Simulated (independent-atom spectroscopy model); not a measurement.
Simulated without chemical shifts from Dirac-Slater cross sections, dipole angular factors and TPP-2M paths; analyser transmission is flat. The TPP-2M gap parameter is set to 0, which shortens the paths if the solid is an insulator. Listed are full shells bound by more than 14 eV, with kinetic energy above 150 eV and area above 1 % of the strongest (a doublet is listed only if both partners pass the cuts on binding and kinetic energy, and then whole if its stronger partner passes 1 %); Auger lines and the 2s levels of N, O and F are left out, and shallow levels are bands in real solids. Conditions: photon energy 1486.7 eV, 54.7° between source and analyser; density 6.741 g/cm³.

Task: Every element of the compound shows at least one peak. Which elements are present, and in what ratio?

```tsv
binding energy (eV)	relative intensity
52.7	14.9
54.6	24.2
55.5	16.6
73.5	11.1
91.3	6.6
94.6	4.4
117.8	100.0
122.2	78.4
136.0	4.5
160.7	50.6
166.5	26.2
229.6	23.4
385.0	93.0
405.7	62.5
609.5	39.0
706.8	59.5
719.9	30.5
720.5	12.1
844.6	22.6
846.2	9.8
```

In this model the signal per atom, relative to the largest, is 0.595 for the peak at 706.8, 0.253 for the peak at 160.7, 1.00 for the peak at 117.8.

Result: TlFeSe₂. Assignments: 52.7 Fe 3p, 54.6 Se 3d5/2, 55.5 Se 3d3/2, 73.5 Tl 5p3/2, 91.3 Fe 3s, 94.6 Tl 5p1/2, 117.8 Tl 4f7/2, 122.2 Tl 4f5/2, 136.0 Tl 5s, 160.7 Se 3p3/2, 166.5 Se 3p1/2, 229.6 Se 3s, 385.0 Tl 4d5/2, 405.7 Tl 4d3/2, 609.5 Tl 4p3/2, 706.8 Fe 2p3/2, 719.9 Fe 2p1/2, 720.5 Tl 4p1/2, 844.6 Fe 2s, 846.2 Tl 4s. Intensity over signal per atom gives Fe 59.5/0.595 ≈ 100, Se 50.6/0.253 ≈ 200, Tl 100.0/1.00 ≈ 100, in the ratio 1 : 2 : 1.
